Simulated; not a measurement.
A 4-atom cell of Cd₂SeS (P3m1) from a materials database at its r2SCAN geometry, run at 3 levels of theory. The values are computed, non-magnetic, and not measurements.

The LDA input:
```yaml
crystal:
  lattice:
    - [4.2505758417, 0.0, 0.0]
    - [-2.1252879208, 3.6811066596, 0.0]
    - [0.0, 0.0, 6.9293159006]
  atoms:
    - { symbol: Cd, position: [0.0, 0.0, 0.4893169016] }
    - { symbol: Cd, position: [0.3333333333, 0.6666666667, 0.0105805822] }
    - { symbol: Se, position: [0.3333333333, 0.6666666667, 0.6264328141] }
    - { symbol: S, position: [0.0, 0.0, 0.1216687019] }
kpoints:
  mp_grid: { grid: [12, 12, 4] }
  band_path:
    path:
      - [0.0, 0.0, 0.0]
      - [0.5, 0.0, 0.0]
      - [0.3333333333, 0.3333333333, 0.0]
      - [0.0, 0.0, 0.5]
      - [0.5, 0.0, 0.5]
      - [0.3333333333, 0.3333333333, 0.5]
    npoints: 1
hamiltonian:
  xc: lda
scf:
  occupations: { method: fixed }
  n_extra_bands: 5
output:
  forces: true
  stress: true
  eigenvalues: true
```

Main results, then, where recorded, the levels near the gap in eV from the Fermi energy (columns number the bands from 0), one row a point of the path (Γ, M, K, A, L, H):
```
Crystal: 4 atoms, lattice volume = 108.422 Å³
Symmetry: 6 space group operations
Space group: P3m1 (ITA 156)
```
```
Basis set: ecut = 420 eV, 2093 PW (Γ)
Bands: 36, of which v1, the nominal top of the filled ones, is band 31 counted from 1 (30 counted from 0)
k-points: 69 of 576 (time reversal used)
Free energy (F): -22490.775074 eV
Fermi energy:    6.669610 eV
--- Forces (eV/Å), atoms counted from 1 ---
  atom   1  Cd      0.00000      0.00000      0.00745
  atom   2  Cd      0.00000      0.00000    -0.00651
  atom   3  Se      0.00000      0.00000    -0.03134
  atom   4  S       0.00000      0.00000      0.03039
--- Stress (GPa, compression-positive) ---
       -3.446033       0.000000       0.000000
        0.000000      -3.446033       0.000000
        0.000000       0.000000      -3.366820
  P = ⅓ Tr σ = -3.4196 GPa (-34.196 kbar)
```
```tsv
band_28	band_29	band_30	band_31	band_32	band_33
-0.178	0.000	0.000	0.474	2.168	5.889
-1.980	-1.402	-0.777	3.041	3.331	4.649
-2.023	-1.848	-1.714	4.168	4.336	4.754
-0.775	-0.195	-0.195	2.069	2.401	5.430
-1.554	-1.300	-1.152	2.835	2.879	4.672
-2.319	-1.329	-1.067	3.703	3.738	5.414
```

With LDA the gap is 0.47 eV and direct, at Γ.

Problem. Another run on the same cell gave
```
Basis set: ecut = 420 eV, 2093 PW (Γ)
Bands: 72, of which v1, the nominal top of the filled ones, is band 62 counted from 1 (61 counted from 0)
k-points: 69 of 576 (time reversal used)
Free energy (F): -22888.128770 eV
Fermi energy:    7.404513 eV
--- Forces (eV/Å), atoms counted from 1 ---
  atom   1  Cd      0.00000      0.00000    -0.01590
  atom   2  Cd      0.00000      0.00000      0.01076
  atom   3  Se      0.00000      0.00000      0.01200
  atom   4  S       0.00000      0.00000    -0.00694
--- Stress (GPa, compression-positive) ---
        1.323479       0.000000       0.000000
        0.000000       1.323479       0.000000
        0.000000       0.000000       1.412733
  P = ⅓ Tr σ = 1.3532 GPa (13.532 kbar)
```
```tsv
band_56	band_57	band_58	band_59	band_60	band_61	band_62	band_63	band_64	band_65	band_66	band_67
-0.684	-0.684	-0.447	-0.447	-0.323	-0.323	0.322	0.322	1.971	1.971	5.413	5.413
-2.383	-2.383	-1.801	-1.801	-1.183	-1.183	2.811	2.811	3.104	3.104	4.398	4.398
-2.433	-2.399	-2.289	-2.239	-2.079	-2.070	3.941	3.942	4.040	4.079	4.418	4.537
-1.186	-1.186	-0.735	-0.735	-0.490	-0.490	1.864	1.864	2.190	2.190	5.163	5.163
-1.969	-1.969	-1.724	-1.724	-1.524	-1.524	2.627	2.627	2.669	2.669	4.419	4.419
-2.740	-2.650	-1.779	-1.717	-1.477	-1.466	3.438	3.469	3.496	3.531	5.154	5.208
```
Which level of theory and mesh gave it?

Solution. It is PBE+SOC, on 12×12×4; the blocks that differ from the first input, but for the band path:
```yaml
hamiltonian:
  xc: pbe
scf:
  occupations: { method: fermi_dirac, width: 0.02 }
  n_extra_bands: 10
magnetization:
  noncollinear: true
  spin_orbit: true
```
The PBE+SOC gap is direct at Γ: 0.65 eV. At this geometry PBE+SOC finds +1.35 GPa, compression counted positive: its own equilibrium volume is larger.

PBE0. Against the first input these blocks differ (the band path and keys that only write files left aside):
```yaml
kpoints:
  mp_grid: { grid: [6, 6, 4] }
hamiltonian:
  xc: pbe0
```

```
Basis set: ecut = 420 eV, 2093 PW (Γ)
Bands: 36, of which v1, the nominal top of the filled ones, is band 31 counted from 1 (30 counted from 0)
k-points: 24 of 144 (time reversal used)
hybrid outer 1: dexx = +2.730e-2 eV, tail = 1.14e-4 eV
hybrid outer 2: dexx = +1.874e-6 eV, tail = 7.97e-8 eV, Δε = 3.96e-3 eV, ΔF = 4.06e-3 eV/Å
hybrid outer 3: dexx = +1.108e-9 eV, tail = 5.52e-10 eV, Δε = 1.79e-4 eV, ΔF = 2.24e-4 eV/Å
Free energy (F): -22891.123045 eV
Fermi energy:    6.043959 eV
--- Forces (eV/Å), atoms counted from 1 ---
  atom   1  Cd      0.00000      0.00000      0.00733
  atom   2  Cd      0.00000      0.00000    -0.00463
  atom   3  Se      0.00000      0.00000    -0.01081
  atom   4  S       0.00000      0.00000      0.00811
--- Stress (GPa, compression-positive) ---
        0.070620       0.000000       0.000000
        0.000000       0.070620       0.000000
        0.000000       0.000000       0.071510
  P = ⅓ Tr σ = 0.0709 GPa (0.709 kbar)
```
```tsv
band_28	band_29	band_30	band_31	band_32	band_33
-0.202	0.000	0.000	2.314	4.070	7.826
-2.159	-1.506	-0.849	4.964	5.178	6.409
-2.224	-1.969	-1.869	5.882	6.405	6.838
-0.895	-0.199	-0.199	3.963	4.274	7.336
-1.705	-1.379	-1.231	4.681	4.730	6.571
-2.489	-1.471	-1.143	5.653	5.668	7.218
```

The PBE0 gap is direct at Γ: 2.31 eV. The mean stress, +0.1 GPa, is small, and the program warns that its thresholds are loose for a hybrid's stress.

The hybrids run on coarser meshes, which limits their stresses and small splittings of levels.

Totals of different functionals, or with and without spin-orbit coupling, can't be compared.

Only the levels marked +SOC include spin-orbit coupling.

The meshes of the hybrids are coarse, so their gaps aren't converged to the digits shown.

Time and hardware: 6 timed runs behind this (inputs of 4 atoms) took 16 s to 3.9 min of wall time each (median 33 s), on 2 threads of Arm Neoverse V1. Among them: PBE relaxation, 16 s; LDA single point, 16 s; PBE band structure, 24 s; r2SCAN relaxation, 42 s; PBE0 single point, 3.9 min. Launch command: `dft run input.yaml --threads 2 --pin off --max-ram 2211MiB --backend cpu --events-out ev --progress --plain --runs-dir out`. This isn't a like-for-like benchmark. The hosts were shared, and the program was a development build.
